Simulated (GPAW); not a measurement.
# NaTiO3 (Cmmm) in GPAW: notebook

One crystal, NaTiO3, is run at these levels: PBEsol; tasks: band structure.

Program: GPAW 26.7.0. These are calculated values, not measurements. Logs are shortened: lines on timing, memory, paths and dates and some standing lists are left out, and cuts for length are marked. The log counts tension as positive stress, the text compression.

### 1 The structure

It takes space group Cmmm (No. 65, orthorhombic). Conventional cell: a = 5.408 Å, b = 5.629 Å, c = 3.902 Å, α = 90.00°, β = 90.00°, γ = 90.00°. Ti (site symmetry mmm) has 6 O at 1.95 Å as nearest neighbours. Na (site symmetry mmm) is surrounded by 12 O at 2.70 to 2.81 Å. Around O (site symmetry 2/m) lie 2 Ti at 1.95 Å. O (site symmetry mmm) is surrounded by 2 Ti at 1.95 Å.

The cell comes from a database or a generator and needn't be the stable form of this composition.

### 2 Band structure, PBEsol, 11.88 Å³/atom

run.py reads:

```python
from ase import Atoms
from ase.dft.bandgap import bandgap
from ase.io import write
from ase.units import GPa
from gpaw import GPAW, PW, setup_paths

setup_paths.insert(0, '.')

atoms = Atoms(['Ti', 'Na', 'O', 'O', 'O'],
              cell=[[3.902333, -0.07804666, 0.0],
                    [-0.07804666, 3.902333, 0.0],
                    [0.0, 0.0, 3.902333]],
              scaled_positions=[[0.5, 0.5, 0.5],
                                [0.0, 0.0, 0.0],
                                [0.0, 0.5, 0.5],
                                [0.5, 0.0, 0.5],
                                [0.5, 0.5, 0.0]],
              pbc=True)

calc = GPAW(mode=PW(800),
            xc='PBEsol',
            kpts={'size': (6, 6, 6), 'gamma': True},
            occupations={'name': 'fermi-dirac', 'width': 0.05},
            nbands=34,
            convergence={'density': 1e-05, 'energy': 1e-05},
            maxiter=150,
            txt='gpaw.txt')
atoms.calc = calc
energy = atoms.get_potential_energy()
forces = atoms.get_forces()
stress = atoms.get_stress()
calc.write('gs.gpw')
write('result.traj', atoms)
print(f'Energy: {energy:.6f} eV')
print('Forces (eV/A):')
print(forces.round(4))
print('Stress (GPa):', (stress / GPa).round(3))
print('Fermi level:', round(calc.get_fermi_level(), 4), 'eV')
print(f'Gap: {bandgap(calc)[0]:.4f} eV, direct: {bandgap(calc, direct=True)[0]:.4f} eV')

path = atoms.cell.bandpath('GXSRAZGYX1A1TY,ZT', npoints=60, eps=1e-4)
bs_calc = calc.fixed_density(kpts=path, symmetry='off', nbands=49,
                             convergence={'bands': 'CBM+6.0', 'eigenstates': 1e-6}, txt='bands.txt')
bs = bs_calc.band_structure()
bs.write('bs.json')
print(f'Gap on the path: {bandgap(bs_calc)[0]:.4f} eV')
```

Potentials or basis: PAW data sets generated in the run's folder for this functional, pw.

Started as:

```sh
$ gpaw-setup -f PBEsol Na O Ti
$ OMP_NUM_THREADS=1 python run.py
```

gpaw.txt:

```text
__  _  _
 | _ |_)|_||  |
 |__||  | ||/\| - 26.7.0

Input parameters:
  mode=PW(ecut=800.0),
  convergence={'density': 1e-05, 'energy': 1e-05},
  kpts=MonkhorstPack(size=(6, 6, 6), gamma=True),
  maxiter=150,
  nbands=34,
  occupations=Occupations(name='fermi-dirac', width=0.05),
  xc=XC(name='PBEsol')

Diagonalizing LCAO Hamiltonian
Converting LCAO to pw mode

         O    Ti
            O
              O
       Na

Atoms  # Å, Bohr magnetons
|   | symbol |         x |         y |        z |    initial magnetic moments |
|---|--------|-----------|-----------|----------|-----------------------------|
| 0 |     Ti |  1.912143 |  1.912143 | 1.951167 | ( 0.0000,  0.0000,  0.0000) |
| 1 |     Na |  0.000000 |  0.000000 | 0.000000 | ( 0.0000,  0.0000,  0.0000) |
| 2 |      O | -0.039023 |  1.951167 | 1.951167 | ( 0.0000,  0.0000,  0.0000) |
| 3 |      O |  1.951167 | -0.039023 | 1.951167 | ( 0.0000,  0.0000,  0.0000) |
| 4 |      O |  1.912143 |  1.912143 | 0.000000 | ( 0.0000,  0.0000,  0.0000) |

Unit cell  # Å
| periodic |         x |         y |        z |  lengths |    angles |
|----------|-----------|-----------|----------|----------|-----------|
|      yes |  3.902333 | -0.078047 | 0.000000 | 3.903113 | 90.000000 |
|      yes | -0.078047 |  3.902333 | 0.000000 | 3.903113 | 90.000000 |
|      yes |  0.000000 |  0.000000 | 3.902333 | 3.902333 | 92.291526 |

Number of symmetries: 8
Symmetry operations  # r_c * U_cc + t_c -> r_c
|   | kind |            matrix            |
|---|------|------------------------------|
| 0 |  E   |  1, 0, 0,  0, 1, 0,  0, 0, 1 |
| 1 |  σ   |  1, 0, 0,  0, 1, 0,  0, 0,-1 |
| 2 |  σ   |  0, 1, 0,  1, 0, 0,  0, 0, 1 |
| 3 |  C2  |  0, 1, 0,  1, 0, 0,  0, 0,-1 |
| 4 |  σ   |  0,-1, 0, -1, 0, 0,  0, 0, 1 |
| 5 |  C2  |  0,-1, 0, -1, 0, 0,  0, 0,-1 |
| 6 |  C2  | -1, 0, 0,  0,-1, 0,  0, 0, 1 |
| 7 |  i   | -1, 0, 0,  0,-1, 0,  0, 0,-1 |

BZ-sampling:
  Number of BZ points: 216
  Number of IBZ points: 52

  Monkhorst-Pack size: [6, 6, 6]
  Monkhorst-Pack shift: [0.08333333333333333, 0.08333333333333333, 0.08333333333333333]

K-points  # in reciprocal-cell coordinates
|     |                                coordinates |     weight |
|-----|--------------------------------------------|------------|
|   0 | (  0.00000000,   0.00000000,   0.00000000) | 0.00462963 |
|   1 | (  0.00000000,   0.00000000,   0.16666667) | 0.00925926 |
|   2 | (  0.00000000,   0.00000000,   0.33333333) | 0.00925926 |
|   3 | (  0.00000000,   0.00000000,   0.50000000) | 0.00462963 |
|   4 | (  0.16666667,  -0.16666667,   0.00000000) | 0.00925926 |
|   5 | (  0.16666667,  -0.16666667,   0.16666667) | 0.01851852 |
|   6 | (  0.16666667,  -0.16666667,   0.33333333) | 0.01851852 |
|   7 | (  0.16666667,  -0.16666667,   0.50000000) | 0.00925926 |
|   8 | (  0.16666667,   0.00000000,   0.00000000) | 0.01851852 |
|   9 | (  0.16666667,   0.00000000,   0.16666667) | 0.03703704 |
| ... |                                            |            |
|  51 | (  0.50000000,   0.50000000,   0.50000000) | 0.00462963 |

Plane wave coefficients: 3071
Cutoff: 800.0 eV

Spin-components: 1 (collinear spins)
Bands:           34
Projectors:      26
Spin-degeneracy: 2
Datatype:        complex128

Parallelization:
  kpt:    1
  domain: 1
  band:   1

Density:
  Valence electrons: 37.0
  Components: 1
  Grid points: [27 27 27]
  Charge: 0.0  # |e|

Potential:
  Grid points: [27 27 27]

species:
  Ti:
    name:    Titanium
    Z:       22.0
    valence: 12
    core:    10
    charge:  0.0  # [|e|]
    compensation charges:
      type: gauss
      rc: 0.38  # [Å]
      lmax: 2
    cutoffs:
      filter: 2.23  # [Å]
      core: 1.02  # [Å]
    projectors
    | kind |    occ | energy [eV] | rcut [Å] |
    |------|--------|-------------|----------|
    |   3s |  2.000 |     -62.441 |    1.270 |
    |   4s |  2.000 |      -4.477 |    1.270 |
    |   3p |  6.000 |     -38.776 |    1.058 |
    |   4p |  0.000 |      -1.449 |    1.058 |
    |   3d |  2.000 |      -4.275 |    1.058 |
    |    d |        |      22.937 |    1.058 |

    Using partial waves for Ti as LCAO basis

  Na:
    name:    Sodium
    Z:       11.0
    valence: 7
    core:    4
    charge:  0.0  # [|e|]
    compensation charges:
      type: gauss
      rc: 0.37  # [Å]
      lmax: 2
    cutoffs:
      filter: 2.17  # [Å]
      core: 2.59  # [Å]
    projectors
    | kind |    occ | energy [eV] | rcut [Å] |
    |------|--------|-------------|----------|
    |   3s |  1.000 |      -2.705 |    1.201 |
    |   2p |  6.000 |     -28.654 |    1.217 |
    |   3p |  0.000 |      -0.730 |    1.217 |
    |    s |        |      24.506 |    1.201 |
    |    d |        |       0.000 |    1.238 |

    Using partial waves for Na as LCAO basis

  O:
    name:    Oxygen
    Z:       8.0
    valence: 6
    core:    2
    charge:  0.0  # [|e|]
    compensation charges:
      type: gauss
      rc: 0.21  # [Å]
      lmax: 2
    cutoffs:
      filter: 1.17  # [Å]
      core: 0.83  # [Å]
    projectors
    | kind |    occ | energy [eV] | rcut [Å] |
    |------|--------|-------------|----------|
    |   2s |  2.000 |     -23.808 |    0.688 |
    |   2p |  4.000 |      -8.972 |    0.598 |
    |    s |        |       3.404 |    0.688 |
    |    p |        |      18.239 |    0.598 |
    |    d |        |       0.000 |    0.619 |

    Using partial waves for O as LCAO basis

Reference energy: -33707.630978  # eV

eigensolver:
  PPCG
  Converge bands: occupied
  niter=2

density mixing:
  MSR1-Mixer
  Pratt-step length: 0.05
  Maximum mixing coefficient: 0.75
  Old densities: 10
  SVD Regularization: 0.005
  Good broyden scale: 1.0
  Trust region scale: 1.0
  Backstep threshold: 4.0
  History deletion threshold: 6.0
  Fourier metric: weight=20.0, sigma=0.015

occupation numbers:
  Fermi-Dirac:
    width: 0.0500  # eV

poisson solver:
  ecut: 6400.0  # eV

xc functional:
  name: PBEsol with 2 nearest neighbor stencil

convergence criteria:
- Maximum integral of absolute [dens]ity change: 1e-05 electrons / valence electron
- Maximum [total energy] change in last 3 cyles: 1e-05 eV / valence electron
- Maximum integral of absolute [eigenst]ate change: 4e-08 eV^2 / valence electron
maximum number of iterations: 150

SCF iterations
|iter     | |      energy | eigst |  dens |
|---------|-|-------------|-------|-------|
|iter:   1| |  -39.979314 | -0.09 |       |
|iter:   2| |  -38.786474 | -2.03 | -0.93 |
|iter:   3| |  -36.348045 | -1.15 | -1.00 |
|iter:   4| |  -36.208275 | -2.40 | -1.50 |
|iter:   5| |  -36.202649 | -2.81 | -1.68 |
|iter:   6| |  -36.173850 | -2.99 | -1.89 |
|iter:   7| |  -36.169418 | -3.89 | -2.21 |
|iter:   8| |  -36.169327 | -5.46 | -2.85 |
|iter:   9| |  -36.169351c| -5.96 | -3.32 |
|iter:  10| |  -36.169349c| -7.02 | -3.99 |
|iter:  11| |  -36.169350c| -7.46c| -4.61 |
|iter:  12| |  -36.169350c| -8.07c| -5.25c|

Converged in 12 steps
Energy contributions relative to reference atoms: (reference = -33707.630978)

Energy contributions:
  Kinetic:          32.096227
  Coulomb:         -39.166616
  Zero:              0.845677
  External:          0.000000
  Xc:              -29.929863
  Entropy:          -0.029551
  Spinorbit:         0.000000
  ----------------------------
  Free energy:     -36.184125
  Extrapolated:    -36.169350

dipole moment: (-14.313556, -14.313556, -14.605292)  # |e|*Ang

Fermi level: 2.533
Eigenvalues  # (at kpt = [0.000, 0.000, 0.000])
| band index |      eig [eV] | occ [0-2] |
|------------|---------------|-----------|
|          0 |       -53.276 |     2.000 |
|        ... |               |           |
|         11 |        -0.125 |     2.000 |
|         12 |        -0.081 |     2.000 |
|         13 |         1.728 |     2.000 |
|         14 |         1.840 |     2.000 |
|         15 |         1.917 |     2.000 |
|         16 |         2.263 |     1.991 |
|         17 |         2.327 |     1.968 |
|         18 |         2.422 |     1.805 |
|         19 |         4.993 |     0.000 |
|         20 |         4.998 |     0.000 |
|         21 |         5.027 |     0.000 |
|         22 |         7.263 |     0.000 |
|         23 |         7.270 |     0.000 |
|         24 |         8.145 |     0.000 |
|         25 |        14.277 |     0.000 |
|         26 |        14.301 |     0.000 |
|        ... |               |           |
|         33 |        19.569 |     0.000 |

No gap
No difference between direct/indirect transitions

Forces  # eV/Ang
|        x |       y |       z |
|----------|---------|---------|
|  0.00000 | 0.00000 | 0.00000 |  # Ti   0
|  0.00000 | 0.00000 | 0.00000 |  # Na   1
|  0.00000 | 0.00000 | 0.00000 |  # O    2
|  0.00000 | 0.00000 | 0.00000 |  # O    3
| -0.00000 | 0.00000 | 0.00000 |  # O    4

Stress tensor  # eV/Ang^3
|         x |         y |        z |
|-----------|-----------|----------|
|  0.033518 | -0.012298 | 0.000000 |
| -0.012298 |  0.033518 | 0.000000 |
|  0.000000 |  0.000000 | 0.033197 |

# Writing to gs.gpw (mode='')
```

stdout:

```text
Energy: -36.169350 eV
Forces (eV/A):
[[ 0.  0.  0.]
 [ 0.  0.  0.]
 [ 0.  0.  0.]
 [ 0.  0.  0.]
 [-0.  0.  0.]]
Stress (GPa): [ 5.37   5.37   5.319  0.     0.    -1.97 ]
Fermi level: 2.5332 eV
Gap: 0.0000 eV, direct: 0.0000 eV
Gap on the path: 0.0000 eV
```

bands.txt:

```text
Diagonalizing LCAO Hamiltonian
Converting LCAO to pw mode
convergence criteria:
- Maximum integral of absolute [eigenst]ate change: 1e-06 eV^2 / valence electron
maximum number of iterations: 150

SCF iterations
|iter     | |      energy | eigst |  dens |
|---------|-|-------------|-------|-------|
|iter:   1| |             | +0.58 |       |
[... 65 lines left out ...]
         [-0.0625    ,  0.0625    ,  0.5       ],
         [-0.125     ,  0.125     ,  0.5       ],
         [-0.1875    ,  0.1875    ,  0.5       ],
         [-0.25      ,  0.25      ,  0.5       ],
         [-0.3125    ,  0.3125    ,  0.5       ],
         [-0.375     ,  0.375     ,  0.5       ],
         [-0.4375    ,  0.4375    ,  0.5       ],
         [-0.5       ,  0.5       ,  0.5       ]])),
  maxiter=150,
  nbands=49,
  occupations=Occupations(name='fermi-dirac', width=0.05),
  symmetry=Symmetry(point_group=False, time_reversal=False),
  xc=XC(name='PBEsol')
```

Run time: 3.8 min. Hardware: 1 thread of Intel Xeon Platinum 8259CL at 2.50GHz (Skylake/Cascade Lake), shared host; peak memory 0.54 GiB.

What came out:

```yaml
Free_energy: -36.1841 eV
Pressure: -5.4 GPa
Band_gap_along_the_path: none (metal or under the smearing width)
```

Caveat: the density grid can change from cell to cell, which puts small steps into energies and stress; an odd number of electrons without spin polarisation forces a metal; a magnetic or distorted state may lie lower; semilocal functionals often make such compounds metallic where correlation or magnetic order opens a gap, which also shifts bond lengths.

### 3 Band structure, PBEsol, 11.88 Å³/atom

Changes to run.py since step 2:

```diff
@@ -9,4 +9,4 @@
 atoms = Atoms(['Ti', 'Na', 'O', 'O', 'O'],
-              cell=[[3.902333, -0.07804666, 0.0],
-                    [-0.07804666, 3.902333, 0.0],
+              cell=[[3.902333, -0.03902333, 0.0],
+                    [-0.03902333, 3.902333, 0.0],
                     [0.0, 0.0, 3.902333]],
```

Potentials or basis: PAW data sets generated in the run's folder for this functional, pw.

Started as:

```sh
$ gpaw-setup -f PBEsol Na O Ti
$ OMP_NUM_THREADS=1 python run.py
```

It took 3.9 min on 1 thread of Intel Xeon Platinum 8259CL at 2.50GHz (Skylake/Cascade Lake), shared host; peak memory 0.53 GiB.

The run converged. Its results:

- Free energy: -36.1945 eV
- Pressure: -5.4 GPa
- Band gap along the path: none (metal or under the smearing width)

Caveat: the density grid can change from cell to cell, which puts small steps into energies and stress; an odd number of electrons without spin polarisation forces a metal; a magnetic or distorted state may lie lower; semilocal functionals often make such compounds metallic where correlation or magnetic order opens a gap, which also shifts bond lengths.
